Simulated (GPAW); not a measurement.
Runs of GPAW 26.7.0 on AlCu3. It takes space group Fm-3m (No. 225, cubic). Conventional cell: a = 5.776 Å, b = 5.776 Å, c = 5.776 Å, α = 90.00°, β = 90.00°, γ = 90.00°. Around Cu (site symmetry -43m) lie 4 Al at 2.50 Å and 4 Cu at 2.50 Å. Cu (site symmetry m-3m) has 8 Cu at 2.50 Å as nearest neighbours. Al (site symmetry m-3m) has 8 Cu at 2.50 Å as nearest neighbours. The cell comes from a database or a generator and needn't be the stable form of this composition.

```csv
level,gap on the mesh (eV),pressure (GPa),relaxed volume (Å³/atom)
PBEsol+D4,none,0.1,(a)
PBEsol+D3,none,0.3,(b)
PBEsol+D3(BJ)+ATM,none,0.1,11.71
PBEsol+D3(BJ),none,0.0,11.59
PBEsol,none,0.0,12.10
```

Alike in all rows: task relaxation of cell and atoms; potentials or basis PAW data sets generated in the run's folder for this functional, pw; no spin polarisation; cell relaxed; k mesh 8 × 8 × 8; cutoff (eV) 600; smearing fermi-dirac 0.05 eV.

Q: Estimate the missing entries.

A: (a) 11.81; (b) 11.60.

Caveats: with this Cu data set, volumes or pressures lay over 1.5 % or 2 GPa off other programs in two to four cells of ten; the real-space grid changes only in steps as the cell moves; pairwise dispersion overbinds metals, which lowers pressure and volume (some runs).

A gap of «none» marks a metal or a gap under the smearing width.

Cost: 5 timed runs behind this (inputs of 4 atoms) took 3 to 6.3 min of wall time each (median 3.4 min), on one thread of Arm Neoverse N1. Of these: PBEsol cell relaxation, 3 min; PBEsol+D3 cell relaxation, 3.4 min; PBEsol+D3(BJ) cell relaxation, 4.1 min; PBEsol+D4 cell relaxation, 6.3 min. The times give a sense of scale, and aren't a controlled comparison. The hosts were shared, so the times are rough.
